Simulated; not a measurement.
The system is PbSe, a slab with vacuum.

```
Pb Se
1.0
     4.41489    0.00000    0.00000
    -0.01031    4.41488    0.00000
    -2.20229   -2.20744   12.00080
Pb Se
2 2
Direct
  0.80684 0.80730 0.61844
  0.18545 0.19981 0.38238
  0.28733 0.32315 0.62319
  0.68427 0.69990 0.37796
```

Base run:

| Quantity | Value |
| --- | --- |
| Program | unnamed code |
| Functional | PBEsol |
| Potentials or basis | all-electron LAPW, scalar-relativistic |
| Cutoff | 202 eV (chosen from the basis error) |
| Basis error allowed | 0.002 eV/atom |
| k mesh | 6 × 6 × 3 |
| Occupations | fermi-dirac, width 0.05 eV |
| Spin | no spin polarisation |

Its results: band gap on the k mesh 1.51 eV, direct; largest force 0.462 eV/Å.

Problem. The run is repeated on the same cell with these changes: functional from PBEsol to r2SCAN. What comes out?

Solution. Band gap on the k mesh 1.87 eV, direct; largest force 0.395 eV/Å.

r2SCAN gives the wider gap, since meta-GGAs in the generalised Kohn-Sham scheme recover part of the derivative discontinuity.

Caveats: spin-orbit coupling is left out, which as a rule narrows the gap of such compounds by several tenths of an eV.

A k mesh can miss the band edges.

Wall time of the runs with 4 atoms in the input: PBEsol band structure, 4.4 min; r2SCAN band structure, 4.8 min. They ran on 2 threads of Intel Xeon at 2.5 GHz (Skylake/Cascade Lake). Each time covers all that its run computed. The hosts were shared, and the program was a development build.
